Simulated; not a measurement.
# YBRh₃: the change of pressure with volume scale

All results are calculated. Free energy against uniform scaling of the volume at fixed shape and fractions; periodic cell, basis, potentials, k mesh and filling as listed.

The cell before it is scaled or strained (space group Pm-3m, No. 221):
```
YBRh3
1.0
      4.1779     0.0000     0.0000
      0.0000     4.1779     0.0000
      0.0000     0.0000     4.1779
Y B Rh
1 1 3
Direct
  0.00000 0.00000 0.00000
  0.50000 0.50000 0.50000
  0.00000 0.50000 0.50000
  0.50000 0.00000 0.50000
  0.50000 0.50000 0.00000
```

Settings of every row: functional PBE; dispersion none; potentials PAW; wave cutoff 462.59 eV; density cutoff 1850.4 eV; k mesh 6x6x6; k shift 0x0x0; occupations cold; smearing width 0.1 eV; spin none.

Limits: coarse k mesh, up to 40 meV an atom off.

```csv
row,volume scale,V (Å³/atom),pressure (GPa),energy above lowest point (meV/atom)
1,0.9406,13.719,16.74,52.1
2,0.9703,14.152,9.31,17.1
3,1,14.585,3.01,0.7
4,1.0297,15.018,?,?
5,1.0594,15.451,-6.9,12.7
```

Question: what pressure should row 4 give?

Worked fit of pressure. Take u = (V_r/V)^(2/3) − 1 with V_r = 14.369 Å³ an atom, which is twice the finite (Eulerian) strain; such expansions in the strain, on which the Birch-Murnaghan equation of state is built, carry the rest volume and the bulk modulus. The shown rows have u = 0.03134, 0.0102, -0.0099, -0.04725. Least squares give pressure = 6.027 + 314.5 × u + 866.9 × u² GPa; a straight line predicts inner rows, each left out in turn, worse (root mean square 0.84 against 0.03 GPa). The rows lie off it by 0.01, -0.02, 0.01, 0.00. The pressure vanishes at u = -0.0203, or V = 14.82 Å³ an atom, and there the bulk modulus at fixed shape and fractions is B = −V dP/dV = (2/3)(1 + u) dP/du = 182 GPa. The withheld row has u = -0.02902, so the fit gives 6.027 + 314.5 × (-0.02902) + 866.9 × (-0.02902)² = -2.37 GPa.

The calculation gave -2.35 GPa. The fit lies 0.02 GPa (0.085 % of the column's range) below it; its largest miss of a shown row is 0.02 GPa.

The other values of row 4: energy above lowest point 0 meV/atom.

Timing: 5 timed runs behind this (inputs of 5 atoms) took 2.7 to 3.2 s of wall time each (median 2.9 s), on one thread of Arm Neoverse V2. The hosts were shared, so the times are rough. The program was a development build.
